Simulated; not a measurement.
Input and command of a calculation (plane waves; scalar-relativistic PAW potentials unless the input names others):

```yaml
crystal:
  lattice:
    - [3.314239727, 0.0, 0.0]
    - [-1.6571198635, 2.8702157978, 0.0]
    - [0.0, 0.0, 5.1223408391]
  atoms:
    - { symbol: Mg, position: [0.0, 0.0, -0.0084244877] }
    - { symbol: Mg, position: [0.3333333333, 0.6666666667, 0.4915755123] }
    - { symbol: O, position: [0.0, 0.0, 0.3834249877] }
    - { symbol: O, position: [0.3333333333, 0.6666666667, 0.8834249877] }
basis:
  ecutwfc: 420
kpoints:
  mp_grid: { grid: [12, 12, 4] }
hamiltonian:
  xc: pbe
scf:
  occupations: { method: gaussian, width: 0.02 }
  max_iter: 60
output:
  forces: true
  eigenvalues: true
  stress: true
total_charge: -6
```

```bash
dft run input.yaml --threads 1 --pin off --max-ram 2560MiB --backend cpu --events-out ev --progress --plain --runs-dir out
```

Abridged log:
```
Pseudopotentials: kind: paw
Pseudopotential: Mg, paw, valence charge 10, recommended cutoff 420 eV (normal)
Pseudopotential: O, paw, valence charge 6, recommended cutoff 420 eV (normal)
Functional definition: PBE
Crystal: 4 atoms, lattice volume = 48.727 Å³
Basis set: ecut = 420 eV, 953 PW (Γ), exchange–correlation on 48×48×72 points (8 copies of the dense FFT grid, shifted against one another)
Bands: 23, of which v1, the nominal top of the filled ones, is band 19 counted from 1 (18 counted from 0)
Symmetry: 12 space group operations
Space group: P63mc (ITA 186), of the structure as read, at distance tolerance 3.7e-5 Å
k-points: 57 of 576 (time reversal used)
Initial density: superposition of atomic densities (neutral atoms scaled as one to the charged cell's electrons: chi_scale 0, normalization atom), corrected by the library's trained network
Initial wavefunctions: pseudopotential atomic-orbital guess
Functional: x = pbe(κ = 0.804, μ = 0.21951497), c = pbe(β = 0.06672455)
SCF iter   1: F=—  HF=-4982.468621 eV  |F-HF|=—  |Δ(HF+E_count)|=         —  Δρ=6.43e-1  dr2=1.54e2  ethr=1.77e-3  ⟨swp⟩=7.1  Hψ=6657  notcnv=0
SCF iter   2: F=—  HF=-4938.634790 eV  |F-HF|=—  |Δ(HF+E_count)|=    4.38e1  Δρ=3.19e-1  dr2=3.89e1  ethr=1.77e-3  ⟨swp⟩=6.4  Hψ=5795  notcnv=0  defer=19
SCF iter   3: F=—  HF=-4920.028000 eV  |F-HF|=—  |Δ(HF+E_count)|=    1.86e1  Δρ=1.27e-1  dr2=8.94e0  ethr=1.77e-3  ⟨swp⟩=5.0  Hψ=4770  notcnv=0  defer=15
SCF iter   4: F=—  HF=-4917.979836 eV  |F-HF|=—  |Δ(HF+E_count)|=    2.05e0  Δρ=3.38e-2  dr2=3.15e-1  ethr=1.77e-3  ⟨swp⟩=4.2  Hψ=3012  notcnv=0  defer=15
SCF iter   5: F=—  HF=-4917.881865 eV  |F-HF|=—  |Δ(HF+E_count)|=   9.80e-2  Δρ=7.88e-3  dr2=1.67e-2  ethr=8.29e-4  ⟨swp⟩=2.3  Hψ=2630  notcnv=0  defer=14
SCF iter   6: F=—  HF=-4917.880482 eV  |F-HF|=—  |Δ(HF+E_count)|=   1.38e-3  Δρ=2.16e-3  dr2=1.57e-3  ethr=4.39e-5  ⟨swp⟩=2.4  Hψ=1963  notcnv=0  defer=13
SCF iter   7: F=—  HF=-4917.880339 eV  |F-HF|=—  |Δ(HF+E_count)|=   1.43e-4  Δρ=4.81e-4  dr2=8.06e-5  ethr=4.12e-6  ⟨swp⟩=2.3  Hψ=1905  notcnv=0  defer=14
SCF iter   8: F=—  HF=-4917.880391 eV  |F-HF|=—  |Δ(HF+E_count)|=   5.18e-5  Δρ=8.18e-5  dr2=2.30e-6  ethr=2.12e-7  ⟨swp⟩=2.1  Hψ=1926  notcnv=0  defer=13
SCF iter   9: F=-4917.880391 eV  HF=-4917.880391 eV  |F-HF|=7.06e-9  |Δ(HF+E_count)|=   3.22e-7  Δρ=9.10e-6  dr2=3.08e-8  ethr=2.63e-10  ⟨swp⟩=6.4  Hψ=7669  notcnv=0
SCF 1 converged in 9 iterations: F = -4917.880391 eV  dr2 = 3.08e-8
SCF converged after 9 iterations
Free energy (F): -4917.880391 eV
Harris-Foulkes:  -4917.880391 eV  (|F-HF|=7.06e-9)
Internal energy: -4917.879973 eV  (E = F + TS)
E sigma→0 (E₀):  -4917.880182 eV
Entropy (-TS):   -0.000418 eV (-0.104 meV/atom)
Fermi energy:    13.373661 eV
--- Forces (eV/Å), atoms counted from 1 ---
  atom   1  Mg     0.00000000     0.00000000     1.03076741
  atom   2  Mg     0.00000000     0.00000000     1.03076741
  atom   3  O      0.00000000     0.00000000    -1.03077659
  atom   4  O      0.00000000     0.00000000    -1.03077659
--- Stress (GPa, compression-positive) ---
        6.081554       0.000000       0.000000
        0.000000       6.081554       0.000000
        0.000000       0.000000      19.839428
  P = ⅓ Tr σ = 10.6675 GPa (106.675 kbar)
```

**Question.** What should be changed?

**Answer.** The fault is a net charge on a solid that should be neutral, 6 electrons a cell too many, offset by a uniform background, so that energy and pressure hang on that convention (total_charge: not typed → -6, the first being the value of the sound run). Setting it back cures it. The run converged all the same, with a total energy on another zero, pressure 10.67 GPa (with the neutralising background of the charged cell), largest force 1.031 eV/Å, no gap on the mesh, so convergence alone doesn't show that an input is right. A reference run on usual settings, whose relaxation ended at this geometry, converged, and the end of its own relaxation has pressure 0.01 GPa, largest force 0.002 eV/Å, gap on the mesh 3.41 eV.

The run took 6.9 s on 1 thread of Arm Neoverse V2, with other jobs on the host, peak memory 0.33 GiB.